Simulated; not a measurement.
# Ta2Ni: compression at zero temperature

The task here is to estimate one member of a computed series from the others.

Computed with an electronic-structure code (DFT PBEsol, scalar-relativistic, plane waves, PAW, unless a step's input says otherwise).

1 further run of the same task is left out (set aside as unsound or not needed).

### The structure to begin with

It takes space group I4/mcm (No. 140, tetragonal). Conventional cell: a = 6.161 Å, b = 6.161 Å, c = 4.809 Å, α = 90.00°, β = 90.00°, γ = 90.00°. Ta (site symmetry m2m) is surrounded by 4 Ni at 2.61 Å and 3 Ta at 2.77 to 2.88 Å. Ni (site symmetry 422) is surrounded by 2 Ni at 2.40 Å and 8 Ta at 2.61 Å.

As a file:

```cif
data_structure
_symmetry_space_group_name_H-M 'I4/mcm'
_symmetry_Int_Tables_number 140
_cell_length_a 6.1614
_cell_length_b 6.1614
_cell_length_c 4.8093
_cell_angle_alpha 90.000
_cell_angle_beta 90.000
_cell_angle_gamma 90.000
_cell_volume 182.58
loop_
_atom_site_label
_atom_site_type_symbol
_atom_site_symmetry_multiplicity
_atom_site_Wyckoff_symbol
_atom_site_fract_x
_atom_site_fract_y
_atom_site_fract_z
_atom_site_occupancy
Ta1 Ta 8 h 0.15879 0.65879 0.00000 1
Ni1 Ni 4 a 0.00000 0.00000 0.25000 1
```

This cell was relaxed beforehand with the same method: volume 15.21 Å³/atom, gap on the mesh none (metal).

Set-up of the first run:

Contents of input.yaml:

```yaml
crystal:
  lattice:
    - [-3.0907099693, 3.0907099693, 2.4124780066]
    - [3.0907099693, -3.0907099693, 2.4124780066]
    - [3.0907099693, 3.0907099693, -2.4124780066]
  atoms:
    - { symbol: Ta, position: [0.1587898519, 0.6587898519, 0.8175797039] }
    - { symbol: Ta, position: [0.6587898519, 0.8412101481, 0.5] }
    - { symbol: Ta, position: [0.8412101481, 0.3412101481, 0.1824202961] }
    - { symbol: Ta, position: [0.3412101481, 0.1587898519, 0.5] }
    - { symbol: Ni, position: [0.75, 0.75, 0.0] }
    - { symbol: Ni, position: [0.25, 0.25, 0.0] }
basis:
  ecutwfc: 420
kpoints:
  mp_grid: { grid: [10, 10, 10] }
hamiltonian:
  xc: pbesol
scf:
  occupations: { method: gaussian, width: 0.1 }
output:
  forces: true
  stress: true
  eigenvalues: true
relax:
  adjacent_minimum: "off"
  f_tol: 0.008
  max_steps: 50
  cell: { stress_tol: 0.08, p_target: -1.0 }
```

Started as:

```
> dft run input.yaml --threads 1 --pin off --max-ram 2560MiB --backend cpu --events-out ev --progress --plain --runs-dir out
```

Among the steps run: Target pressure -1 GPa; Relaxing at 1 GPa; Relaxing at 4 GPa; Relaxing at 12 GPa; 25 GPa; Relaxing at 50 GPa; 90 GPa.

One of the session's tables, all rows but one given; the rest of the session is left out.

Lengths are those of the vectors of the cell that was run:

| P (GPa) | V (Å³/atom) | a (Å) | b (Å) | c (Å) | ΔH (eV/atom) |
| --- | --- | --- | --- | --- | --- |
| -1 | 15.28 | 4.983 | 4.983 | 4.983 | -0.095 |
| 0 | 15.21 | 4.976 | 4.976 | 4.976 | 0.000 |
| 1 | 15.15 | 4.969 | 4.969 | 4.969 | 0.095 |
| 4 | 14.97 | 4.949 | 4.949 | 4.949 | 0.377 |
| 12 | 14.52 | 4.899 | 4.899 | 4.899 | 1.112 |
| 25 | ? | ? | ? | ? | ? |
| 50 | 13.01 | 4.723 | 4.723 | 4.723 | 4.361 |
| 90 | 11.97 | 4.594 | 4.594 | 4.594 | 7.471 |

Q: Estimate the row for P (GPa) = 25 from the others.

Worked estimate for «V (Å³/atom)». A straight line through the neighbours (12, 14.52) and (50, 13.01) gives 14.52 + (13.01 − 14.52) × (25 − 12) / (50 − 12) = 14.00; a parabola fitted to 4 rows on both sides gives 13.96.

**Answer.** V (Å³/atom): 13.91; a (Å): 4.830; b (Å): 4.830; c (Å): 4.830; ΔH (eV/atom): 2.265. In «V (Å³/atom)» the line misses by +0.09 and the parabola by +0.05.

ΔH is E + PV over the energy at zero pressure; a, b and c are the vectors of the computed cell. 

Limits of these values: Spin polarisation is off in the runs that give these values; a magnetic solution could lie lower.

Run times: 8 timed runs behind this (inputs of 6 atoms) took 96 s to 3.4 min of wall time each (median 1.9 min), on one thread of Arm Neoverse V1 or Arm Neoverse V2. For example: PBEsol cell relaxation, 3.4 min. The hosts were shared, and the program was a development build.
